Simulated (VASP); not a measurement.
# Ni (Fm-3m) in VASP: notebook

The runs below take Ni through relaxation of cell and atoms, with PBE.

All numbers are computed with VASP 6.6.1; they aren't measurements. Logs are shortened: lines on timing, memory, paths and dates and some standing lists are left out, and cuts for length are marked.

**1. The crystal as given**

It takes space group Fm-3m (No. 225, cubic). Conventional cell: a = 3.524 Å, b = 3.524 Å, c = 3.524 Å, α = 90.00°, β = 90.00°, γ = 90.00°. Ni (site symmetry m-3m) has 12 Ni at 2.49 Å as nearest neighbours.

**2. Relaxation of cell and atoms, PBE**

INCAR reads:

```
PREC     = Accurate       # precision mode
ENCUT    = 520            # plane-wave cutoff, eV
EDIFF    = 1E-7           # SCF threshold, eV
ISMEAR   = 0              # smearing method
SIGMA    = 0.1            # smearing width, eV
LREAL    = False          # projectors in reciprocal space
LASPH    = True           # aspherical terms in the spheres
NELM     = 60             # most SCF steps
ALGO     = Normal         # electronic algorithm
ISIF     = 3              # what is computed and relaxed
LWAVE    = False          # write WAVECAR
LCHARG   = False          # write CHGCAR
GGA      = PE             # functional
IBRION   = 2              # ionic algorithm
NSW      = 80             # ionic steps
EDIFFG   = -0.002         # ionic threshold
```

KPOINTS reads:

```
Automatic mesh
0
Gamma
  20 20 20
```

POSCAR reads:

```
Ni
1.0
    0.0000000000      1.7619350000      1.7619350000
    1.7619350000      0.0000000000      1.7619350000
    1.7619350000      1.7619350000      0.0000000000
Ni
1
Direct
    0.0000000000      0.0000000000      0.0000000000
```

Potentials or basis: VASP PAW PBE potentials, release 64 (Ni).

Run with:

```bash
cat potpaw_PBE.64/Ni/POTCAR > POTCAR
mpirun -np 1 vasp_std > vasp.out
```

OUTCAR:

```text
PREC = Accurate
   ENCUT = 520
   EDIFF = 1E-7
   ISMEAR = 0
   LREAL = False
   LASPH = True
   NELM = 60
   ISIF = 3
   GGA = PE
   IBRION = 2
   NSW = 80
   EDIFFG = -0.002

 ion  position               nearest neighbor table
   1  0.000  0.000  0.000-

  LATTYP: Found a face centered cubic cell.
 ALAT       =     3.5238700000

  Lattice vectors:

 A1 = (   0.0000000000,   1.7619350000,   1.7619350000)
 A2 = (   1.7619350000,   0.0000000000,   1.7619350000)
 A3 = (   1.7619350000,   1.7619350000,   0.0000000000)

Analysis of symmetry for initial positions (statically):
=====================================================================
 Subroutine PRICEL returns:
 Original cell was already a primitive cell.

 Routine SETGRP: Setting up the symmetry group for a
 face centered cubic supercell.

 Subroutine GETGRP returns: Found 48 space group operations
 (whereof 48 operations were pure point group operations)
 out of a pool of 48 trial point group operations.

The static configuration has the point symmetry O_h .

Analysis of symmetry for dynamics (positions and initial velocities):
=====================================================================
 Subroutine PRICEL returns:
 Original cell was already a primitive cell.

 Routine SETGRP: Setting up the symmetry group for a
 face centered cubic supercell.

 Subroutine GETGRP returns: Found 48 space group operations
 (whereof 48 operations were pure point group operations)
 out of a pool of 48 trial point group operations.

The dynamic configuration has the point symmetry O_h .

 Subroutine INISYM returns: Found 48 space group operations
 (whereof 48 operations are pure point group operations),
 and found     1 'primitive' translations

----------------------------------------------------------------------------------------

                                     Primitive cell

  volume of cell :      10.9396

  direct lattice vectors                    reciprocal lattice vectors
     0.000000000  1.761935000  1.761935000    -0.283778914  0.283778914  0.283778914
     1.761935000  0.000000000  1.761935000     0.283778914 -0.283778914  0.283778914
     1.761935000  1.761935000  0.000000000     0.283778914  0.283778914 -0.283778914

  length of vectors
     2.491752373  2.491752373  2.491752373     0.491519496  0.491519496  0.491519496

  position of ions in fractional coordinates (direct lattice)
     0.000000000  0.000000000  0.000000000

  ion indices of the primitive-cell ions
   primitive index   ion index
                 1           1

----------------------------------------------------------------------------------------

 KPOINTS: Automatic mesh

Automatic generation of k-mesh.
 Grid dimensions read from file:
 generate k-points for:   20   20   20

 Generating k-lattice:

  Cartesian coordinates                     Fractional coordinates (reciprocal lattice)
    -0.014188946  0.014188946  0.014188946     0.050000000  0.000000000  0.000000000
     0.014188946 -0.014188946  0.014188946     0.000000000  0.050000000  0.000000000
     0.014188946  0.014188946 -0.014188946     0.000000000  0.000000000  0.050000000

  Length of vectors
     0.024575975  0.024575975  0.024575975

  Shift w.r.t. Gamma in fractional coordinates (k-lattice)
     0.000000000  0.000000000  0.000000000

 Subroutine IBZKPT returns following result:
 ===========================================

 Found    256 irreducible k-points:

 Following reciprocal coordinates:
            Coordinates               Weight
  0.000000  0.000000  0.000000      1.000000
  0.050000  0.000000  0.000000      8.000000
  0.100000  0.000000  0.000000      8.000000
  0.150000  0.000000  0.000000      8.000000
  0.200000  0.000000  0.000000      8.000000
  0.250000  0.000000  0.000000      8.000000
[... 16 lines left out ...]
 -0.400000  0.050000  0.000000     24.000000
 -0.350000  0.050000  0.000000     24.000000
 [... further k-points ...]
   k-points           NKPTS =    256   k-points in BZ     NKDIM =    256   number of bands    NBANDS=      9
   number of dos      NEDOS =    301   number of ions     NIONS =      1
   total plane-waves  NPLWV =   8000
   dimension x,y,z NGX =    20 NGY =   20 NGZ =   20
   dimension x,y,z NGXF=    40 NGYF=   40 NGZF=   40
   ions per type =               1
   NGX,Y,Z   is equivalent  to a cutoff of  13.34, 13.34, 13.34 a.u.
   NGXF,Y,Z  is equivalent  to a cutoff of  26.69, 26.69, 26.69 a.u.
 SYSTEM =  unknown system
   PREC   = accura    normal or accurate (medium, high low for compatibility)
   ISTART =      0    job   : 0-new  1-cont  2-samecut
   ICHARG =      2    charge: 1-file 2-atom 10-const
   ISPIN  =      1    spin polarized calculation?
   LNONCOLLINEAR =      F non collinear calculations
   LSORBIT =      F    spin-orbit coupling
   LASPH  =      T    aspherical Exc in radial PAW
   ENCUT  =  520.0 eV  38.22 Ry    6.18 a.u.   4.63  4.63  4.63*2*pi/ulx,y,z
   NELM   =     60;   NELMIN=  2; NELMDL= -5     # of ELM steps
   EDIFF  = 0.1E-06   stopping-criterion for ELM
   LREAL  =      F    real-space projection
   EDIFFG = -.2E-02   stopping-criterion for IOM
   NSW    =     80    number of steps for IOM
   IBRION =      2    ionic relax: 0-MD 1-quasi-New 2-CG
   NFREE  =      1    steps in history (QN), initial steepest desc. (CG)
   ISIF   =      3    stress and relaxation
   ISYM   =      2    0-nonsym 1-usesym 2-fastsym
   POTIM  = 0.5000    time-step for ionic-motion
   TEBEG  =    0.0;   TEEND  =   0.0 temperature during run
   PSTRESS=    0.0 pullay stress
   NELECT =      10.0000    total number of electrons
   NUPDOWN=      -1.0000    fix difference up-down
   EMIN   =  10.00;   EMAX   =-10.00  energy-range for DOS
   EFERMI =   0.00;   METHOD = LEGACY
   ISMEAR =     0;   SIGMA  =   0.10  broadening in eV -4-tet -1-fermi 0-gaus
   EFERMI_NEDOS =   21; number of points for ismear=-14 and -15
   IALGO  =     38    algorithm
   IMIX   =      4    mixing-type and parameters
     AMIX     =   0.40;   BMIX     =  1.00
     AMIX_MAG =   1.60;   BMIX_MAG =  1.00
  volume/ion in A,a.u.               =      10.94        73.82
  Fermi-wavevector in a.u.,A,eV,Ry     =   1.588821  3.002436 34.345893  2.524352
  Thomas-Fermi vector in A             =   2.687765
   LORBIT       =      0    0 simple, 1 ext, 2 COOP (PROOUT), +10 PAW based schemes
   GGA     = PE    functional components
   LHFCALC =     F    Hartree Fock is set to
   AEXX    =    0.0000 exact exchange contribution
   IVDW    =     0    specifies the selected vdW correction
   LEPSILON=     F    determine dielectric tensor
   LRPA    =     F    only Hartree local field effects (RPA)
 conjugate gradient relaxation of ions
 non-spin polarized calculation
 Gauss-broadening in eV      SIGMA  =   0.10
  energy-cutoff  :      520.00
  volume of cell :       10.94
 maximum number of plane-waves:       306
   NGX =  9   NGY =  9   NGZ =  9

--------------------------------------- Ionic step        1  -------------------------------------------

 number of electron      10.0000010 magnetization

 Free energy of the ion-electron system (eV)
  ---------------------------------------------------
  ext. energy  EPLUGINS =         0.00000000
  ---------------------------------------------------
  free energy    TOTEN  =        -5.42277243 eV

  energy without entropy =       -5.40352001  energy(sigma->0) =       -5.41314622

------------------------ aborting loop because EDIFF is reached ----------------------------------------

  FORCE on cell =-STRESS in cart. coord.  units (eV):
  Direction    XX          YY          ZZ          XY          YZ          ZX
  --------------------------------------------------------------------------------------
  -------------------------------------------------------------------------------------
  Total       -0.1403242     -0.1403242     -0.1403242     -0.0000000     -0.0000000     -0.0000000
  in kB      -20.5515027    -20.5515027    -20.5515027     -0.0000000     -0.0000000     -0.0000000
  external PRESSURE =     -20.5515027 kB  Pullay stress =       0.0000000 kB
[... 55 lines left out ...]
  energy  without entropy=       -5.4041353707  energy(sigma->0) =       -5.41352726

--------------------------------------- Ionic step        3  -------------------------------------------

 number of electron      10.0000008 magnetization

 Free energy of the ion-electron system (eV)
  ---------------------------------------------------
  ext. energy  EPLUGINS =         0.00000000
  ---------------------------------------------------
  free energy    TOTEN  =        -5.42354610 eV

  energy without entropy =       -5.40454347  energy(sigma->0) =       -5.41404478

 E-fermi :   9.2549     XC(G=0): -13.2855

 val. band max:        9.2512159152   @ k =  -0.4000   0.3500   0.1000
 cond. band min:       9.2578632634   @ k =  -0.4500   0.3000   0.0000
 fundamental gap:      0.0066473482
 Fermi energy:         9.2548591749

 k-point     1 :       0.0000    0.0000    0.0000
  band No.  band energies     occupation
      1       0.3872      2.00000
      2       7.4002      2.00000
      3       7.4002      2.00000
      4       7.4002      2.00000
      5       8.5062      2.00000
      6       8.5062      2.00000
      7      33.1395      0.00000
      8      37.1152      0.00000
      9      37.1152      0.00000
[... 265 lines left out ...]
 k-point    24 :      -0.3500    0.0500    0.0000
  band No.  band energies     occupation
      1       4.3644      2.00000
      2       7.4245      2.00000
      3       7.4639      2.00000
      4       7.4849      2.00000
      5       8.9085      2.00000
      6       9.2400      1.16665
      7      18.7628      0.00000
      8      31.1809      0.00000
      9      33.5785      0.00000

 [... further k-points ...]
[... 5 lines left out ...]
  --------------------------------------------------------------------------------------
  -------------------------------------------------------------------------------------
  Total        0.0016640      0.0016640      0.0016640      0.0000000      0.0000000      0.0000000
  in kB        0.2463548      0.2463548      0.2463548      0.0000000      0.0000000      0.0000000
  external PRESSURE =       0.2463548 kB  Pullay stress =       0.0000000 kB
[... 16 lines left out ...]
  FREE ENERGIE OF THE ION-ELECTRON SYSTEM (eV)
  ---------------------------------------------------
  free  energy   TOTEN  =        -5.4235460965 eV

  energy  without entropy=       -5.4045434725  energy(sigma->0) =       -5.41404478

 reached required accuracy - stopping structural energy minimisation
```

Run time: 38 s. Hardware: 1 thread of Intel Xeon Platinum 8488C (Sapphire Rapids), shared host; peak memory 0.15 GiB.

What came out:

```yaml
Free_energy: -5.4235 eV
Relaxed_volume: 10.82 Å³/atom
Relaxed_cell: a = 2.483 Å, b = 2.483 Å, c = 2.483 Å, α = 60.00°, β = 60.00°, γ = 60.00°
Space_group_after_relaxing_to_0.05_Å: Fm-3m (No. 225)
Energy_gained_by_relaxing: 0.8 meV/atom
Ionic_steps: 3
Pressure_after_relaxing: 0.0 GPa
Band_gap_on_the_k_mesh: none (metal or under the smearing width)
```

The path:
```tsv
step	energy change (eV)	largest force (eV/Å)	pressure (GPa)	volume (Å³)
1	0.0000	0.0000	-2.06	10.94
2	-0.0001	0.0000	1.98	10.72
3	-0.0008	0.0000	0.02	10.82
```

Final structure:
```
CELL_PARAMETERS angstrom
0.00000 1.75559 1.75559
1.75559 0.00000 1.75559
1.75559 1.75559 0.00000
ATOMIC_POSITIONS crystal
Ni 0.00000 0.00000 0.00000
```

Caveat: the run has no spin polarisation. Spin polarisation is off, so any magnetic state and its effect on volume and gap are missing.

**3. Relaxation of cell and atoms, PBE**

This run uses another cell than the first one, of 10.82 Å³/atom, 0.989 times its volume.

INCAR is that of step 2.

KPOINTS is that of step 2.

POSCAR reads:

```
Ni                                      
1.0
   -0.0000000000      1.7555863218      1.7555863218
    1.7555863218      0.0000000000      1.7555863218
    1.7555863218      1.7555863218     -0.0000000000
  Ni            
     1
Direct
     0.0000000000000000    0.0000000000000000    0.0000000000000000
```

Potentials or basis: VASP PAW PBE potentials, release 64 (Ni).

Run with:

```bash
cat potpaw_PBE.64/Ni/POTCAR > POTCAR
mpirun -np 1 vasp_std > vasp.out
```

It took 26 s on 1 thread of Intel Xeon Platinum 8488C (Sapphire Rapids), shared host; peak memory 0.14 GiB.

Results (log left out):

* Free energy: -5.4235 eV
* Relaxed volume: 10.82 Å³/atom
* Relaxed cell: a = 2.483 Å, b = 2.483 Å, c = 2.483 Å, α = 60.00°, β = 60.00°, γ = 60.00°
* Space group after relaxing (to 0.05 Å): Fm-3m (No. 225)
* Energy gained by relaxing: 0.0 meV/atom
* Ionic steps: 3
* Pressure after relaxing: 0.0 GPa
* Band gap on the k mesh: none (metal or under the smearing width)

Final structure:
```cif
data_structure
_symmetry_space_group_name_H-M 'P 1'
_symmetry_Int_Tables_number 1
_cell_length_a 2.4830
_cell_length_b 2.4830
_cell_length_c 2.4830
_cell_angle_alpha 60.000
_cell_angle_beta 60.000
_cell_angle_gamma 60.000
_cell_volume 10.82
loop_
_atom_site_label
_atom_site_type_symbol
_atom_site_fract_x
_atom_site_fract_y
_atom_site_fract_z
_atom_site_occupancy
Ni1 Ni 0.00000 0.00000 0.00000 1
```

Levels at points of the mesh, in eV from the Fermi level:
| k point | band 1 | band 2 | band 3 | band 4 | band 5 | band 6 | band 7 | band 8 | band 9 |
| --- | --- | --- | --- | --- | --- | --- | --- | --- | --- |
| (0.00, 0.00, 0.00) | -8.87 | -1.85 | -1.85 | -1.85 | -0.75 | -0.75 | 23.88 | 27.86 | 27.86 |
| (0.50, 0.00, 0.00) | -4.44 | -1.90 | -1.90 | -0.14 | -0.01 | -0.01 | 6.12 | 22.38 | 25.01 |
| (0.50, 0.50, 0.00) | -4.29 | -3.70 | -0.02 | 0.18 | 0.18 | 2.63 | 9.59 | 15.08 | 15.08 |

Caveat: the run has no spin polarisation.
